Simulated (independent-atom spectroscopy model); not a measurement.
**Cs₂SnBr₆: microprobe k-ratios**

Material: Cs₂SnBr₆, density 4.328 g/cm³ (from a DFT-relaxed cell). Simulated microprobe data: single-scattering Monte Carlo (8000 tracks, Dirac elastic cross sections, Joy-Luo stopping), k-ratios against notional pure-element standards, absorption on the way out, no fluorescence or Coster-Kronig feeding. H to Be give no line.

Beam 20 keV at normal incidence, take-off angle 40°.

| line | mass share (%) | k-ratio | k / mass fraction | escaping fraction | mean depth (nm) |
| --- | --- | --- | --- | --- | --- |
| Cs Lα | 30.8 | 0.273 | 0.89 | 0.82 | 590 |
| Sn Lα | 13.7 | 0.120 | 0.87 | 0.76 | 610 |
| Br Lα | 55.5 | 0.365 | 0.66 | 0.42 | 670 |

Run: 0.88 s of CPU time on 1 thread of Intel(R) Xeon(R) Processor @ 2.60GHz (shared host), peak memory 0.87 GiB. The time includes the standards where they had not yet been cached.
